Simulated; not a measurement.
# Zn2In2O5: gradients and densities at the nuclei, part 2 of 2

What field gradients would nuclear probes meet in Zn2In2O5? The gradients are computed first, then checked by further runs. The cell is a computed entry of the Materials Project. Planned: a single point, then r2SCAN.

DFT, PBE, plane-wave PAW, default files, scalar-relativistic, as far as a step names no other. The steps go on from the part before.

## (3) Functional r2SCAN

input.yaml reads:

```yaml
crystal:
  lattice:
    - [3.480679869, 0.0, 0.0]
    - [-1.7403399345, 3.014357189, 0.0]
    - [0.0, 0.0, 23.197526]
  atoms:
    - { symbol: Zn, position: [0.6666666667, 0.3333333333, 0.056859] }
    - { symbol: Zn, position: [0.3333333333, 0.6666666667, 0.556859] }
    - { symbol: Zn, position: [0.3333333333, 0.6666666667, 0.317949] }
    - { symbol: Zn, position: [0.6666666667, 0.3333333333, 0.817949] }
    - { symbol: In, position: [0.0, 0.0, 0.187075] }
    - { symbol: In, position: [0.0, 0.0, 0.687075] }
    - { symbol: In, position: [0.6666666667, 0.3333333333, 0.438908] }
    - { symbol: In, position: [0.3333333333, 0.6666666667, 0.938908] }
    - { symbol: O, position: [0.3333333333, 0.6666666667, 0.034653] }
    - { symbol: O, position: [0.6666666667, 0.3333333333, 0.534653] }
    - { symbol: O, position: [0.6666666667, 0.3333333333, 0.143187] }
    - { symbol: O, position: [0.3333333333, 0.6666666667, 0.643187] }
    - { symbol: O, position: [0.3333333333, 0.6666666667, 0.232673] }
    - { symbol: O, position: [0.6666666667, 0.3333333333, 0.732673] }
    - { symbol: O, position: [0.6666666667, 0.3333333333, 0.343777] }
    - { symbol: O, position: [0.3333333333, 0.6666666667, 0.843777] }
    - { symbol: O, position: [0.3333333333, 0.6666666667, 0.44292] }
    - { symbol: O, position: [0.6666666667, 0.3333333333, 0.94292] }
kpoints:
  mp_grid: { grid: [7, 7, 1] }
scf:
  occupations: { method: fermi_dirac, width: 0.02 }
hamiltonian:
  xc: r2scan
  pseudopotentials: { kind: paw }
output:
  forces: true
  stress: true
  populations: true
  efg:
    quadrupole_moments_barn: { Zn: 0.122, In: 0.772, O: -0.02558 }
    contact_densities: true
```

Launch:

```bash
$ dft run input.yaml --threads 1 --pin off --max-ram 2560MiB --backend cpu --events-out ev --progress --plain --runs-dir out
```

Log:

```text
Warning: RAYON_NUM_THREADS=1 ignored (pool sized by the plan → 1); use --threads N
In: output.efg is read without spin–orbit coupling, which moves field gradients at and beside such atoms by some per cent and up to a factor of two; PAW files take it under magnetization.noncollinear and magnetization.spin_orbit
Engine: dft, aarch64-unknown-linux-gnu
Pseudopotentials: kind: paw
Pseudopotential: Zn, paw, valence charge 12, recommended cutoff 500 eV (meta_gga), Zn.paw
Pseudopotential: In, paw, valence charge 13, recommended cutoff 500 eV (meta_gga), In.paw
Pseudopotential: O, paw, valence charge 6, recommended cutoff 500 eV (meta_gga), O.paw
Functional definition: r2SCAN
  parameter k0 = 0.174
  parameter k1 = 0.065
  parameter a1 = 4.9479
  exchange = r2scan_x(k0 = k0, k1 = k1, a1 = a1)
  correlation = r2scan_c
Crystal: 18 atoms, lattice volume = 243.389 Å³
Basis set: ecut = 500 eV, 6193 PW (Γ), exchange–correlation on 108×108×720 points (64 copies of the dense FFT grid, shifted against one another)
Bands: 98, of which v1, the nominal top of the filled ones, is band 80 counted from 1 (79 counted from 0)
Symmetry: 12 space group operations
Space group: P63mc (ITA 186), of the structure as read, at distance tolerance 6.2e-5 Å
k-points: 8 of 49
Non-local potential: Zn, projectors of the file, l = 0: 2, l = 1: 2, l = 2: 3, l = 3: 1
Non-local potential: In, projectors of the file, l = 0: 2, l = 1: 2, l = 2: 2, l = 3: 2
Non-local potential: O, projectors of the file, l = 0: 2, l = 1: 2, l = 2: 1
PAW form: soft (Blöchl's): semilocal exchange-correlation on the pseudo side does not see the compensation charge
PAW frozen core: Zn, regenerated for the run's functional (the file was generated under x = pbe(κ = 0.804, μ = 0.2195149727645171), c = pbe(β = 0.06672455060314922))
PAW frozen core: In, regenerated for the run's functional (the file was generated under x = pbe(κ = 0.804, μ = 0.2195149727645171), c = pbe(β = 0.06672455060314922))
PAW frozen core: O, regenerated for the run's functional (the file was generated under x = pbe(κ = 0.804, μ = 0.2195149727645171), c = pbe(β = 0.06672455060314922))
PAW one-centre angular grid: Zn, 590 points (default); XC on 261 of its mesh's 2673 points in the sphere
PAW one-centre angular grid: In, 590 points (default); XC on 289 of its mesh's 2783 points in the sphere
PAW one-centre angular grid: O, 302 points (default); XC on 160 Gauss nodes
Initial density: superposition of atomic densities (neutral atoms: chi_scale 0, normalization atom), corrected by the library's trained network
Initial wavefunctions: pseudopotential atomic-orbital guess
Functional: x = r2scan, c = r2scan; τ floored in thin density (d = 2e-4 eV/Å³)
SCF iter   1: F=—  HF=-41439.215911 eV  |F-HF|=—  |Δ(HF+E_count)|=         —  Δρ=1.52e-2  dr2=3.34e-1  dr2_τ=4.75e-1  ethr=1.77e-3  ⟨swp⟩=6.1  Hψ=3244  notcnv=0  defer=7
preconditioner: auto → Resta (q_TF=auto, 2.544 Å⁻¹)  ε∞=5.0  [insulator: Δε(μ)=1.205 eV  Ē_g=15.054 eV  σ=0.020 eV  W_gap=1.00  n_scr=84 (ndim 8)  ℏωp=30.1 eV  f_vac=0.058  D(μ)=0.00/eV (n_scr^D=0)  ε∞_Penn≈5.0]
SCF iter   2: F=—  HF=-41439.387209 eV  |F-HF|=—  |Δ(HF+E_count)|=   1.71e-1  Δρ=5.54e-3  dr2=5.70e-2  dr2_τ=3.29e-3  ethr=2.09e-4  ⟨swp⟩=2.9  Hψ=1426  notcnv=0  defer=92
SCF iter   3: F=—  HF=-41439.379458 eV  |F-HF|=—  |Δ(HF+E_count)|=   7.75e-3  Δρ=3.83e-3  dr2=2.05e-2  dr2_τ=9.63e-4  ethr=3.56e-5  ⟨swp⟩=2.0  Hψ=1136  notcnv=0  defer=92
SCF iter   4: F=—  HF=-41439.375687 eV  |F-HF|=—  |Δ(HF+E_count)|=   3.77e-3  Δρ=5.30e-4  dr2=9.96e-4  dr2_τ=1.37e-4  ethr=1.28e-5  ⟨swp⟩=2.0  Hψ=1123  notcnv=0  defer=92
SCF iter   5: F=—  HF=-41439.375759 eV  |F-HF|=—  |Δ(HF+E_count)|=   7.19e-5  Δρ=2.91e-4  dr2=1.77e-4  dr2_τ=1.96e-5  ethr=6.22e-7  ⟨swp⟩=2.9  Hψ=1466  notcnv=0  defer=90
SCF iter   6: F=—  HF=-41439.375790 eV  |F-HF|=—  |Δ(HF+E_count)|=   3.15e-5  Δρ=1.54e-4  dr2=6.01e-5  dr2_τ=6.79e-6  ethr=1.11e-7  ⟨swp⟩=2.0  Hψ=1296  notcnv=0  defer=90
SCF iter   7: F=—  HF=-41439.375853 eV  |F-HF|=—  |Δ(HF+E_count)|=   6.29e-5  Δρ=5.03e-5  dr2=5.37e-6  dr2_τ=7.08e-7  ethr=3.76e-8  ⟨swp⟩=2.0  Hψ=1372  notcnv=0  defer=90
SCF iter   8: F=—  HF=-41439.375854 eV  |F-HF|=—  |Δ(HF+E_count)|=   3.12e-7  Δρ=1.64e-5  dr2=6.88e-7  dr2_τ=4.16e-8  ethr=3.36e-9  ⟨swp⟩=2.0  Hψ=1324  notcnv=0  defer=90
SCF iter   9: F=—  HF=-41439.375854 eV  |F-HF|=—  |Δ(HF+E_count)|=   3.08e-7  Δρ=1.01e-5  dr2=2.19e-7  dr2_τ=2.31e-8  ethr=4.30e-10  ⟨swp⟩=2.0  Hψ=1318  notcnv=0  defer=90
SCF iter  10: F=-41439.375854 eV  HF=-41439.375854 eV  |F-HF|=7.81e-8  |Δ(HF+E_count)|=   8.29e-9  Δρ=6.41e-6  dr2=7.37e-8  dr2_τ=1.06e-8  ethr=6.25e-11  ⟨swp⟩=11.1  Hψ=3578  notcnv=0
SCF 1 converged in 10 iterations: F = -41439.375854 eV  dr2 = 7.37e-8
SCF converged after 10 iterations
Free energy (F): -41439.375854 eV
Harris-Foulkes:  -41439.375854 eV  (|F-HF|=7.81e-8)
Internal energy: -41439.375854 eV  (E = F + TS)
E sigma→0 (E₀):  -41439.375854 eV
Fermi energy:    7.270281 eV
--- Per-component energies (eV) ---
  E_band       = -106.675628
  E_kinetic    = 3248.421729
  E_local      = -14709.679214  (includes V_loc(G=0)·N_el)
  E_nonlocal   = 4459.253839
  E_hartree    = 5898.281476
  E_xc         = -2015.522448
  E_vxc        = -1672.485141  (∫ρ·V_xc dr)
  E_paw        = -25783.811548  (= ΣΔE_a)
  E_vpaw       = -3335.512746  (= ΣTr[D̂ρ^β])
  E_aug_tail   = 0.009900  (compensation charges beyond the density's cutoff)
  E_vtau       = 106.763058  (kinetic-family band-sum trace: ∫τ·v_τ [+ j·A + Jᵃ·Aᵃ] dr)
  E_ewald      = -12539.141888
  E_core_change = 2.812299  (= ΣΔE_core)
  E_smearing   = -0.000000  (= −TS)
  E_closure    = -0.000000  (closes the sum)
  Σ components = -41439.375854   (vs F -41439.375854, Δ=0.00e0)
--- Forces (eV/Å), atoms counted from 1 ---
  atom   1  Zn    -0.00000000    -0.00000000     0.08701572
  atom   2  Zn     0.00000000     0.00000000     0.08701572
  atom   3  Zn     0.00000000     0.00000000    -0.04281731
  atom   4  Zn    -0.00000000    -0.00000000    -0.04281731
  atom   5  In    -0.00000000    -0.00000000     0.03138503
  atom   6  In    -0.00000000     0.00000000     0.03138503
  atom   7  In    -0.00000000    -0.00000000     0.04129373
  atom   8  In     0.00000000     0.00000000     0.04129373
  atom   9  O     -0.00000000     0.00000000    -0.09601719
  atom  10  O      0.00000000     0.00000000    -0.09601719
  atom  11  O      0.00000000     0.00000000     0.04202047
  atom  12  O     -0.00000000    -0.00000000     0.04202047
  atom  13  O      0.00000000    -0.00000000     0.04995071
  atom  14  O      0.00000000     0.00000000     0.04995071
  atom  15  O     -0.00000000    -0.00000000     0.05906874
  atom  16  O     -0.00000000     0.00000000     0.05906874
  atom  17  O      0.00000000    -0.00000000    -0.17188740
  atom  18  O      0.00000000     0.00000000    -0.17188740
  max |Σ_I F_I| component: 2.50e-5 eV/Å
--- Stress (GPa, compression-positive) ---
       -6.754940       0.000000      -0.000000
        0.000000      -6.754940       0.000000
       -0.000000       0.000000      -6.380092
  P = ⅓ Tr σ = -6.6300 GPa (-66.300 kbar)
--- PAW observables at the nuclei: V_zz in 10²¹ V/m², potentials from the cell's mean, atoms counted from 1 ---
  atom   1  Zn V_zz =    -0.658895   η = 0.0000   by run symmetry: allowed   C_q = -1.9437 MHz
            electrostatic potential = -3946.297921 V   contact ρ = 166432.380718 e/Å³
  atom   2  Zn V_zz =    -0.658895   η = 0.0000   by run symmetry: allowed   C_q = -1.9437 MHz
            electrostatic potential = -3946.297921 V   contact ρ = 166432.380718 e/Å³
  atom   3  Zn V_zz =    -2.119114   η = 0.0000   by run symmetry: allowed   C_q = -6.2513 MHz
            electrostatic potential = -3945.956355 V   contact ρ = 166432.929459 e/Å³
  atom   4  Zn V_zz =    -2.119114   η = 0.0000   by run symmetry: allowed   C_q = -6.2513 MHz
            electrostatic potential = -3945.956355 V   contact ρ = 166432.929459 e/Å³
  atom   5  In V_zz =    +9.375686   η = 0.0000   by run symmetry: allowed   C_q = +175.0148 MHz
            electrostatic potential = -7938.883730 V   contact ρ = 1132187.884052 e/Å³
  atom   6  In V_zz =    +9.375686   η = 0.0000   by run symmetry: allowed   C_q = +175.0148 MHz
            electrostatic potential = -7938.883730 V   contact ρ = 1132187.884052 e/Å³
  atom   7  In V_zz =    +1.458889   η = 0.0000   by run symmetry: allowed   C_q = +27.2329 MHz
            electrostatic potential = -7938.988334 V   contact ρ = 1132191.852074 e/Å³
  atom   8  In V_zz =    +1.458889   η = 0.0000   by run symmetry: allowed   C_q = +27.2329 MHz
            electrostatic potential = -7938.988334 V   contact ρ = 1132191.852074 e/Å³
  atom   9  O  V_zz =    -1.359742   η = 0.0000   by run symmetry: allowed   C_q = +0.8410 MHz
            electrostatic potential = -624.814128 V   contact ρ = 2152.699939 e/Å³
  atom  10  O  V_zz =    -1.359742   η = 0.0000   by run symmetry: allowed   C_q = +0.8410 MHz
            electrostatic potential = -624.814128 V   contact ρ = 2152.699939 e/Å³
  atom  11  O  V_zz =    -0.582698   η = 0.0000   by run symmetry: allowed   C_q = +0.3604 MHz
            electrostatic potential = -624.730591 V   contact ρ = 2153.082459 e/Å³
  atom  12  O  V_zz =    -0.582698   η = 0.0000   by run symmetry: allowed   C_q = +0.3604 MHz
            electrostatic potential = -624.730591 V   contact ρ = 2153.082459 e/Å³
  atom  13  O  V_zz =    +0.284292   η = 0.0000   by run symmetry: allowed   C_q = -0.1758 MHz
            electrostatic potential = -624.678612 V   contact ρ = 2153.086581 e/Å³
  atom  14  O  V_zz =    +0.284292   η = 0.0000   by run symmetry: allowed   C_q = -0.1758 MHz
            electrostatic potential = -624.678612 V   contact ρ = 2153.086581 e/Å³
  atom  15  O  V_zz =    -0.865603   η = 0.0000   by run symmetry: allowed   C_q = +0.5354 MHz
            electrostatic potential = -624.448935 V   contact ρ = 2152.903643 e/Å³
  atom  16  O  V_zz =    -0.865603   η = 0.0000   by run symmetry: allowed   C_q = +0.5354 MHz
            electrostatic potential = -624.448935 V   contact ρ = 2152.903643 e/Å³
  atom  17  O  V_zz =    -8.051789   η = 0.0000   by run symmetry: allowed   C_q = +4.9802 MHz
            electrostatic potential = -624.082422 V   contact ρ = 2152.024741 e/Å³
  atom  18  O  V_zz =    -8.051789   η = 0.0000   by run symmetry: allowed   C_q = +4.9802 MHz
            electrostatic potential = -624.082422 V   contact ρ = 2152.024741 e/Å³
--- Band table (eV; the first three rows and the last of 8) ---
  k-point 0: bands = ["-12.9891", "-12.9890", "-11.4467", "-11.4409", "-11.0439", "-11.0062", "-10.7616", "-10.7068", "-10.4079", "-10.3848", "-7.0721", "-7.0721", "-7.0721", "-7.0721", "-6.2669", "-6.2669", "-6.2669", "-6.2669", "-6.2429", "-6.2429", "-6.2429", "-6.2429", "-6.2027", "-6.2013", "-6.0218", "-6.0218", "-6.0218", "-6.0218", "-5.6303", "-5.6292", "1.4668", "1.5920", "1.7136", "1.7136", "1.7138", "1.7138", "1.7947", "1.9456", "1.9456", "1.9457", "1.9457", "2.1957", "2.3593", "2.4320", "2.4320", "2.4320", "2.4320", "2.7419", "2.7419", "2.7421", "2.7421", "2.9060", "3.1250", "3.5139", "4.0355", "4.2717", "4.6642", "4.6642", "4.6660", "4.6660", "4.9862", "5.4976", "5.5705", "5.5705", "5.5768", "5.5768", "5.7359", "5.9521", "5.9521", "5.9565", "5.9565", "6.3932", "6.4323", "6.4323", "6.4350", "6.4350", "6.7565", "6.7565", "6.7590", "6.7590", "7.7550", "8.7072", "8.8222", "9.9450", "10.6237", "11.3424", "11.6855", "11.9376", "12.8931", "12.9358", "16.8774", "16.8813", "17.5273", "17.8530", "18.0983", "18.0983", "18.1075", "18.1075"]
  k-point 1: bands = ["-12.9266", "-12.9265", "-11.3444", "-11.3374", "-11.0003", "-10.9612", "-10.7285", "-10.6656", "-10.4846", "-10.4534", "-6.9976", "-6.9976", "-6.9817", "-6.9817", "-6.3085", "-6.3085", "-6.2728", "-6.2728", "-6.2058", "-6.2058", "-6.1828", "-6.1819", "-6.1132", "-6.1128", "-6.0182", "-6.0182", "-6.0049", "-6.0047", "-5.6177", "-5.6174", "1.4982", "1.6062", "1.6957", "1.7094", "1.7741", "1.7742", "1.8578", "1.9234", "1.9304", "2.0140", "2.0142", "2.1643", "2.3358", "2.3454", "2.4291", "2.4292", "2.5271", "2.5766", "2.6616", "2.7369", "2.7373", "2.8572", "3.2046", "3.2620", "3.8309", "3.9712", "4.2518", "4.3238", "4.3486", "4.3516", "4.6462", "4.6855", "5.2874", "5.2962", "5.4161", "5.4659", "5.6054", "5.7825", "5.8931", "5.9489", "5.9571", "6.0088", "6.2434", "6.2784", "6.3350", "6.3376", "6.4762", "6.5486", "6.6185", "6.6233", "8.8959", "9.3193", "9.6195", "10.3662", "11.1018", "11.7906", "12.1126", "12.4609", "13.4988", "13.5230", "16.5488", "16.6762", "16.8044", "16.8898", "17.2156", "17.5428", "17.7817", "17.9170"]
  k-point 2: bands = ["-12.7928", "-12.7928", "-11.1109", "-11.1013", "-10.9029", "-10.8626", "-10.7253", "-10.6757", "-10.5234", "-10.5045", "-6.7675", "-6.7675", "-6.7387", "-6.7387", "-6.3991", "-6.3991", "-6.2859", "-6.2859", "-6.1654", "-6.1652", "-6.1629", "-6.1629", "-6.0710", "-6.0707", "-5.9656", "-5.9656", "-5.6978", "-5.6948", "-5.6280", "-5.6251", "1.3665", "1.3909", "1.5745", "1.7151", "1.7905", "1.8142", "1.9086", "1.9092", "2.0028", "2.0693", "2.0972", "2.1704", "2.1711", "2.2176", "2.2473", "2.4153", "2.4385", "2.4389", "2.5816", "2.6044", "2.7386", "2.7402", "2.9241", "3.2474", "3.4199", "3.6122", "3.6846", "3.6906", "3.7385", "3.9084", "4.0281", "4.1496", "4.7852", "4.7989", "4.8060", "4.8881", "4.9480", "5.2753", "5.6717", "5.6898", "5.7113", "5.7937", "5.9185", "6.0674", "6.0783", "6.1282", "6.3691", "6.4626", "6.4640", "6.4958", "10.5930", "10.6538", "11.1151", "11.3701", "12.0575", "12.6069", "12.8955", "13.3663", "14.3961", "14.4201", "15.3919", "15.4358", "16.0295", "16.1219", "16.1577", "16.4635", "16.5638", "17.0090"]
  k-point 7: bands = ["-12.6537", "-12.6537", "-10.8485", "-10.8463", "-10.8354", "-10.8322", "-10.7531", "-10.7518", "-10.4184", "-10.4182", "-6.5902", "-6.5902", "-6.4539", "-6.4539", "-6.3498", "-6.3498", "-6.2928", "-6.2927", "-6.0910", "-6.0909", "-6.0889", "-6.0888", "-6.0420", "-6.0418", "-5.7688", "-5.7687", "-5.5454", "-5.5442", "-5.5388", "-5.5377", "0.7334", "0.7336", "1.5648", "1.5733", "1.6974", "1.7553", "1.9703", "1.9991", "2.1165", "2.1384", "2.1427", "2.2365", "2.2826", "2.3034", "2.3226", "2.3622", "2.4542", "2.5165", "2.5569", "2.5584", "2.6120", "2.6394", "2.6925", "2.6953", "2.9177", "2.9484", "3.0002", "3.0485", "3.2065", "3.3298", "3.7848", "3.9577", "4.0489", "4.1898", "4.3182", "4.5018", "4.6994", "4.8647", "4.8706", "4.9522", "5.1232", "5.4185", "5.4781", "5.4927", "5.6814", "6.0567", "6.1158", "6.3041", "6.3263", "6.4381", "12.9908", "12.9922", "13.5144", "13.5347", "14.1372", "14.1941", "14.4175", "14.5712", "14.6350", "14.8013", "14.9634", "15.1696", "15.3823", "15.4724", "15.9541", "16.2484", "16.3833", "16.6992"]
--- Löwdin populations: 18 sites ---
  site symbol       q [e]
     0     Zn     10.5148
     1     Zn     10.5148
     2     Zn     10.5250
     3     Zn     10.5250
     4     In     11.8402
     5     In     11.8402
     6     In     11.8366
     7     In     11.8366
     8      O      7.1111
     9      O      7.1111
    10      O      6.8857
    11      O      6.8857
    12      O      6.8970
    13      O      6.8970
    14      O      7.1001
    15      O      7.1001
    16      O      6.8324
    17      O      6.8324
  spilling = 0.005716 (of n_electrons = 160.000000)
```

Run time: 71 s. Hardware: 1 thread of Arm Neoverse V1, shared host; peak memory 1 GiB.

At the end: gap on the mesh 1.00 eV, largest force 0.172 eV/Å, pressure -6.6 GPa.

What changed since step 2 (V_zz in 10²¹ V/m²):

| site | atoms | V_zz, PBE | V_zz, r2SCAN | η, PBE | η, r2SCAN |
| --- | --- | --- | --- | --- | --- |
| Zn1 | 1, 2 | -0.70 | -0.66 | 0.00 | 0.00 |
| Zn3 | 3, 4 | -2.09 | -2.12 | 0.00 | 0.00 |
| In5 | 5, 6 | 9.53 | 9.38 | 0.00 | 0.00 |
| In7 | 7, 8 | 1.37 | 1.46 | 0.00 | 0.00 |
| O9 | 9, 10 | -1.32 | -1.36 | 0.00 | 0.00 |
| O11 | 11, 12 | -0.35 | -0.58 | 0.00 | 0.00 |
| O13 | 13, 14 | 0.53 | 0.28 | 0.00 | 0.00 |
| O15 | 15, 16 | -0.79 | -0.87 | 0.00 | 0.00 |
| O17 | 17, 18 | -8.16 | -8.05 | 0.00 | 0.00 |

The sizes of the gradients above 0.15 moved by 5 % in the median, 66 % at the site that moves most (small gradients counted from 0.15; O11, -0.35 to -0.58). The cutoff follows the datasets, from 420 to 500 eV.

## (4) Simulated spectra, from step 2

¹⁷O (I = 5/2, Q = -25.58 mb) at 7.05 T, Larmor frequency 40.7 MHz. Second-order quadrupolar shifts of the central transition; chemical shifts are not computed, so all sites share one zero.

| site | count | C_Q (MHz) | η | ν_Q (MHz) | δ_QIS (ppm) |
| --- | --- | --- | --- | --- | --- |
| O9 | 2 | 0.815 | 0.00 | 0.122 | -2.4 |
| O11 | 2 | 0.216 | 0.00 | 0.032 | -0.2 |
| O13 | 2 | -0.326 | 0.00 | 0.049 | -0.4 |
| O15 | 2 | 0.491 | 0.00 | 0.074 | -0.9 |
| O17 | 2 | 5.05 | 0.00 | 0.757 | -92.2 |

¹⁷O central transition, under fast magic-angle spinning:

(kHz, intensity): (-9.7, 0), (-9.1, 0), (-8.5, 0), (-7.9, 0), (-7.3, 0), (-6.7, 0), (-6.1, 2), (-5.5, 4), (-4.9, 3), (-4.3, 2), (-3.7, 2), (-3.1, 2), (-2.5, 3), (-1.9, 4), (-1.4, 5), (-0.8, 0), (-0.2, 100), (0.4, 9)

## (5) What came out

The summary covers parts 1 to 2.

| quantity | value |
| --- | --- |
| state (step 2) | gap on the mesh 0.59 eV, largest force 0.126 eV/Å, pressure -1.0 GPa |
| V_zz by site, step 2 (10²¹ V/m²) | In5 9.53, O17 -8.16, Zn3 -2.09 (the largest of each element) |
| largest C_Q in size, step 2 | 178 MHz, ¹¹⁵In at In5 |
| step 3 (functional r2SCAN) against step 2 | 5 % in the median, 66 % at the site that moves most (small gradients counted from 0.15; O11, -0.35 to -0.58) |

What this shows: The largest gradient sits at In5 (6 O at 2.25–2.27 Å). With so small a gap the gradients can converge slowly in k; no denser mesh was tried here. Going from PBE to r2SCAN moves the gradients by up to 66 % at the worst site (5 % in the median). At 7.05 T the ¹⁷O line of the largest coupling listed spans about 8 kHz under magic-angle spinning and 20 kHz static, from the quadrupolar part alone (no shift anisotropy). With a gap of 0.6 eV on this mesh, small gradients can still move by 0.1 × 10²¹ V/m² or more as the k-mesh gets denser. The program warns that gradients near heavy atoms lack spin–orbit coupling.

The gaps are Kohn-Sham values of a semilocal functional, not quasiparticle or optical gaps. Such gaps usually fall short of the measured ones.
